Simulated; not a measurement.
A crystal relaxed with r2SCAN in a plane-wave code has space group Pm-3m (No. 221) and a = 4.960 Å.

| atom | site | x | y | z |
| --- | --- | --- | --- | --- |
| Xx | 3c | 0.5000 | 0.5000 | 0.0000 |
| S | 1b | 0.5000 | 0.5000 | 0.5000 |
| I | 1a | 0.0000 | 0.0000 | 0.0000 |

The r2SCAN gap is indirect, 1.16 eV (M to Γ), below the direct gap of 1.53 eV at M. HSE06 gives an indirect gap of 1.70 eV, from M to Γ; the least direct gap is 2.21 eV at M. Meshes: r2SCAN 6×6×6, HSE06 4×4×4. r2SCAN's ε∞ is 6.9 in all directions.

Problem. Which element is Xx?
A. Li
B. Cu
C. Au
D. Ag

Solution. D. Xx is Ag: a 5-atom cell of Ag₃SI started from a crystallographic database. Ag has 2 S at 2.48 Å and 4 I at 3.51 Å; S has 6 Ag at 2.48 Å; I has 12 Ag at 3.51 Å.

The values are computed, spin-unpolarised, and not measurements.

No spin-orbit coupling is included; it can move band edges with weight on the heavy atoms by tenths of an eV.

The meshes of the hybrids are coarse, so their gaps aren't converged to the digits shown.

Cost: 8 timed runs behind this (inputs of 5 atoms) took 3.2 to 82 s of wall time each (median 17 s), on 2 threads of AMD EPYC 7R13 (Zen 3), plus one NVIDIA H100 GPU for 2 of the runs. The hosts were shared, so the times are rough. The program was a development build.
